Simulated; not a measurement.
## Trial inputs on VPt3

All trials start from this input:

```yaml
crystal:
  lattice:
    - [3.87, 0.0, 0.0]
    - [0.0, 3.87, 0.0]
    - [0.0, 0.0, 3.87]
  atoms:
    - { symbol: V, position: [0.0, 0.0, 0.0], spin: 2.0 }
    - { symbol: Pt, position: [0.0, 0.5, 0.5] }
    - { symbol: Pt, position: [0.5, 0.0, 0.5] }
    - { symbol: Pt, position: [0.5, 0.5, 0.0] }
basis:
  ecutwfc: 420
kpoints:
  mp_grid: { grid: [4, 4, 4] }
hamiltonian:
  xc: pbe
scf:
  occupations: { method: gaussian, width: 0.1 }
  lower_state_search: "off"
output:
  forces: true
  stress: true
  eigenvalues: true
  populations: true
magnetization:
  spin_polarized: true
```

Command:

```bash
dft run input.yaml --threads 1 --pin off --max-ram 1331MiB --backend cpu --events-out ev --progress --plain --runs-dir out
```

The run converges in 15 SCF iterations on 10 irreducible k-points: pressure 9.88 GPa, no gap, cell moment 1.35 μB.

These settings were drawn at random to show what each does; none of the numbers is a converged property of the crystal. Each trial's input is given as a difference from the reference's; energies are extrapolated to zero smearing where there is one, and pressure is positive in compression. Charged cells sit in a uniform background, and their pressures hang on that convention.

Question: Trial 1:

```diff
 crystal:
   atoms:
-    - { symbol: V, position: [0.0, 0.0, 0.0], spin: 2.0 }
+    - { symbol: V, position: [0.0, 0.0, 0.0], spin: 1.53 }
 basis:
-  ecutwfc: 420
+  ecutwfc: 60
 kpoints:
-  mp_grid: { grid: [4, 4, 4] }
+  mp_grid: { kspacing: 0.42 }
 hamiltonian:
-  xc: pbe
+  xc: pbesol
+  hubbard: { sites: [{ species: V, l: p, u_eff: 3.0, u: 4.0 }] }
 scf:
+  max_iter: 80
```

What happens?

Answer: The program refuses the input:

```text
Error: inconsistent input (hamiltonian.hubbard.sites[].u_eff, hamiltonian.hubbard.sites[].u, hamiltonian.hubbard.sites[].exx): hamiltonian.hubbard: set exactly one of `u_eff:` (Dudarev), `u:`/`j:` (Liechtenstein), or `exx:` (on-site exact exchange) on an entry
```

Next try, with these keys changed back:

```diff
 hamiltonian:
-  hubbard: { sites: [{ species: V, l: p, u_eff: 3.0, u: 4.0 }] }
```

The run converges in 20 SCF iterations on 10 irreducible k-points: pressure -5923 GPa (unreliable at so low a cutoff), no gap, cell moment 0.00 μB. It warns that the cutoff lies under the recommended one, 420 eV for these potentials; that the starting moments were lost.

Question: Trial 2:

```diff
 crystal:
   atoms:
-    - { symbol: V, position: [0.0, 0.0, 0.0], spin: 2.0 }
+    - { symbol: V, position: [0.0, 0.0, 0.0], spin: 1.53 }
 hamiltonian:
-  xc: pbe
+  xc: blyp
+  dispersion: d3bj
 scf:
+  n_extra_bands: 12
```

What does the program give?

Answer: The run converges in 17 SCF iterations on 10 irreducible k-points: pressure 2.37 GPa, no gap, cell moment 1.34 μB.

Question: Trial 3:

```diff
 crystal:
   atoms:
-    - { symbol: V, position: [0.0, 0.0, 0.0], spin: 2.0 }
+    - { symbol: V, position: [0.0, 0.0, 0.0], spin: 1.53 }
+total_charge: -0.1
 basis:
-  ecutwfc: 420
+  ecutwfc: "14 Ha"
```

How does this run end?

Answer: The run converges in 15 SCF iterations on 10 irreducible k-points: pressure 10.04 GPa (with the neutralising background of the charged cell), no gap, cell moment 1.44 μB. It warns that the cutoff lies under the recommended one, 420 eV for these potentials.

Question: Trial 4:

```diff
 crystal:
   atoms:
-    - { symbol: V, position: [0.0, 0.0, 0.0], spin: 2.0 }
+    - { symbol: V, position: [0.0, 0.0, 0.0], spin: 1.53 }
-basis:
-  ecutwfc: 420
+basis: {}
 hamiltonian:
+  pseudopotentials: { kind: nc }
```

What does the program give?

Answer: The run converges in 17 SCF iterations on 10 irreducible k-points: at 1143 eV, the cutoff that these potentials take when none is typed, pressure 10.11 GPa, no gap, cell moment 1.36 μB.

Question: Trial 5:

```diff
 crystal:
   atoms:
-    - { symbol: V, position: [0.0, 0.0, 0.0], spin: 2.0 }
+    - { symbol: V, position: [0.0, 0.0, 0.0], spin: 1.53 }
 scf:
-  occupations: { method: gaussian, width: 0.1 }
+  occupations: { method: tetrahedron }
```

How does this run end?

Answer: The run converges in 17 SCF iterations on 10 irreducible k-points: energy 3.75 meV per atom above the reference, pressure 9.90 GPa, no gap, cell moment 1.18 μB. It warns that the printed bands weren't solved further after the SCF; that the state wasn't tested for a lower one; that forces and stress under tetrahedra may miss the energy's slope.

Question: Trial 6:

```diff
 crystal:
   lattice:
-    - [3.87, 0.0, 0.0]
-    - [0.0, 3.87, 0.0]
-    - [0.0, 0.0, 3.87]
+    - [3.6659280779, 0.0, 0.0]
+    - [0.0, 3.6659280779, 0.0]
+    - [0.0, 0.0, 3.6659280779]
   atoms:
-    - { symbol: V, position: [0.0, 0.0, 0.0], spin: 2.0 }
+    - { symbol: V, position: [0.0, 0.0, 0.0] }
 kpoints:
-  mp_grid: { grid: [4, 4, 4] }
+  mp_grid: { grid: [1, 4, 5] }
 scf:
-  occupations: { method: gaussian, width: 0.1 }
-  lower_state_search: "off"
+  occupations: { method: methfessel_paxton, width: 0.0015 }
+  n_extra_bands: 0
+  max_iter: 65
 output:
-  populations: true
-magnetization:
-  spin_polarized: true
```

How does this run end?

Answer: The program refuses the input:

```text
Error: inconsistent input (scf.n_extra_bands, scf.occupations.method): n_bands = 34 leaves no empty band above the 34 bands per channel that the deck's 67 electrons occupy, and the occupations search for the Fermi level (a smearing at a finite width, or tetrahedra): a level found among occupied bands alone can fill a metal as an insulator …
```

Next try, with these keys changed back:

```diff
 scf:
-  n_extra_bands: 0
```

The run converges in 41 SCF iterations on 9 irreducible k-points: energy 653 meV per atom above the reference, pressure 80.85 GPa, no gap. It warns that the mesh lowers the symmetry.

Question: Trial 7:

```diff
 crystal:
   atoms:
-    - { symbol: V, position: [0.0, 0.0, 0.0], spin: 2.0 }
+    - { symbol: V, position: [0.0, 0.0, 0.0], spin: 1.53 }
+  symmetry: { detect: false }
 basis:
-  ecutwfc: 420
+  ecutwfc: "17 Ry"
 kpoints:
-  mp_grid: { grid: [4, 4, 4] }
+  mp_grid: { kspacing: 1.1 }
 scf:
+  mixing: { algorithm: msr1, beta: 0.16, ndim: 2 }
+  max_iter: 95
 output:
+  dos: { method: smearing }
```

What does the program give?

Answer: The run converges in 30 SCF iterations on 8 irreducible k-points: energy 2.99 eV per atom above the reference, pressure 28.68 GPa (unreliable at so low a cutoff), no gap, cell moment 2.25 μB. It warns that the cutoff lies under the recommended one, 420 eV for these potentials.

Question: Trial 8:

```diff
 crystal:
   atoms:
-    - { symbol: V, position: [0.0, 0.0, 0.0], spin: 2.0 }
+    - { symbol: V, position: [0.0, 0.0, 0.0], spin: 1.53 }
 scf:
+  n_extra_bands: 12
 output:
-  forces: true
+  forces: false
```

How does this run end?

Answer: The run converges in 15 SCF iterations on 10 irreducible k-points: the reference's energy to 0.01 meV per atom, pressure 9.88 GPa, no gap, cell moment 1.35 μB.

Wall time of the runs with 4 atoms in the input, where recorded: PBEsol single point, 3.1 s; PBE single point (7 runs), 7.2 to 34 s each; BLYP+D3(BJ) single point, 12 s. They ran on one thread (processor not recorded). This isn't a like-for-like benchmark. The program was a development build.
